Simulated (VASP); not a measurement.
SiO2 (Quartz), 9 atoms in the cell. Symmetry: P3_121, No. 152, trigonal system. The conventional cell has a = 4.916 Å, b = 4.916 Å, c = 5.409 Å, α = 90.00°, β = 90.00°, γ = 120.00°. Si (site symmetry 2) is surrounded by 4 O at 1.61 Å. Around O (site symmetry 1) lie 2 Si at 1.61 Å. 

* Program: VASP 6.6.1
* Task: relaxation of cell and atoms
* Functional: PBEsol
* Potentials or basis: VASP PAW PBE potentials, release 64 (Si, O)
* Cutoff: 600 eV
* k mesh: 6 × 6 × 5
* Occupations: gaussian, width 0.03 eV
* Spin: no spin polarisation
* Target pressure: 6.14 GPa
* Further INCAR settings: ALGO = Normal; EDIFF = 1e-06; IBRION = 2; EDIFFG = -0.01; NSW = 90; ISIF = 3
* Target pressure: 6.14 GPa

Potentials or basis: VASP PAW PBE potentials, release 64 (Si, O).

Run with:

```bash
$ cat potpaw_PBE.64/Si/POTCAR potpaw_PBE.64/O/POTCAR > POTCAR
$ mpirun -np 4 vasp_std > vasp.out
```

Hardware: 4 MPI ranks on Intel(R) Xeon(R) 6975P-C (Granite Rapids), on a shared host.

Question: How long does it take, and how much memory?

Answer: Wall time 5.8 min on 4 MPI ranks on Intel(R) Xeon(R) 6975P-C (Granite Rapids), on a shared host, peak memory 0.31 GiB a rank. Counts: scf iterations 240, k points 27, ion steps 39.
